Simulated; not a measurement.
# CaS (Oldhamite) under changes of volume

One of the cells (22.979 Å³/atom); the others are scaled copies at fixed shape and fractional positions:

```
Ca S
1.0
     0.00000    2.84300    2.84300
     2.84300    0.00000    2.84300
     2.84300    2.84300    0.00000
Ca S
1 1
Direct
  0.00000 0.00000 0.00000
  0.50000 0.50000 0.50000
```

```yaml
Program: an electronic-structure code
Functional: r2SCAN
Potentials_or_basis: all-electron LAPW, scalar-relativistic
Cutoff: 167 eV (chosen from the basis error)
Basis_error_allowed: 0.001 eV/atom
k_mesh: 8 × 8 × 8
Occupations: fermi-dirac, width 0.05 eV
Spin: no spin polarisation
```

```tsv
volume (Å³/atom)	energy over the lowest point (meV/atom)	pressure (GPa)	gap on the mesh (eV)
21.600	20.69	4.7	2.63
22.060	9.52	3.1	2.69
22.519	2.77	1.6	2.74
22.979	0.00	0.3	2.79
23.439	?	?	?
23.898	4.92	-2.0	2.88
24.358	11.93	-2.9	2.91
```

Task: What does the run at 23.439 Å³/atom give?

Result: Energy over the lowest point 0.84 meV/atom; pressure -0.9 GPa; gap on the mesh 2.84 eV.

Worked out: A Birch-Murnaghan fit of order 3 (a polynomial in V^(-2/3)) to the other rows has its minimum at 23.10 Å³/atom with B0 = V·E''(V) = 61 GPa and B' = 4.1. It gives 0.84 meV/atom at 23.439 Å³/atom, against the run's 0.84, and -dE/dV = -0.9 GPa, against -0.9. A parabola through the other rows of the gap, of slope 2.16 eV per unit of ln V there, gives 2.84 eV, against the run's 2.84.

Energies are extrapolated to zero smearing.

A mesh can miss the band edges.

Timing: 7 timed runs behind this (r2SCAN single point; inputs of 2 atoms) took 4.9 to 6.6 s of wall time each (median 5.6 s), on one thread of AMD EPYC 7R43 (Zen 3). Launch command: `dft run input.yaml --threads 1 --pin off --max-ram 3072MiB --backend cpu --events-out ev --progress --plain --runs-dir out`. The hosts were shared, and the program was a development build.
